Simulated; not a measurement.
# Zr$_{2}$Au: how the free axis answers a strain

Zr$_{2}$Au, I4/mmm, a = 3.309 Å, c = 11.685 Å. The structure is a COD entry; whether it is the stable form wasn't checked. The program: PBE, PAW, 420 eV, Γ-centred 10×10×4 mesh on 6 atoms, Gaussian smearing 0.10 eV; no spin polarisation. Series: biaxial strain in the a-b plane, c and atoms relaxed; x is the strain in per cent. y is the change of c in per cent of 11.685 Å.

```
x (%) y (%)
 -4.5   6.98
 -3.0   4.56
 -1.5   2.25
  0.0   0.00
  1.5  -2.11
  3.0      ?
```

Q: Fit y = c1 x + c2 x² to the other rows, say what c1 measures, and predict the missing y.

A: Least squares on the rows shown. y = −1.450 x + 0.02274 x². With no stress along c, c1 = −2C13/C33 = -1.450. At −2 the volume would not change at all; a value this near to it means that the crystal resists a change of volume much more than one of shape. At x = 3.0 the fit asked for gives -4.15 %. The run gave -4.28 %, so the fit is 0.13 % too high, 1.2 % of the span of the series, against an rms of 0.01 % on the fitted rows. The row lies outside the fitted range. With a term in x³ added, a fit to the same known rows predicts -4.08 %, further off still.

Spin–orbit coupling is left out, which can shift energies with elements as heavy as these.

Wall times with 6 atoms in the input, where recorded: PBE single point, 22 s; PBE cell relaxation (5 runs), 96 s to 2.3 min each. They ran on one thread (processor not recorded). The times give a sense of scale, and aren't a controlled comparison. The program was a development build.
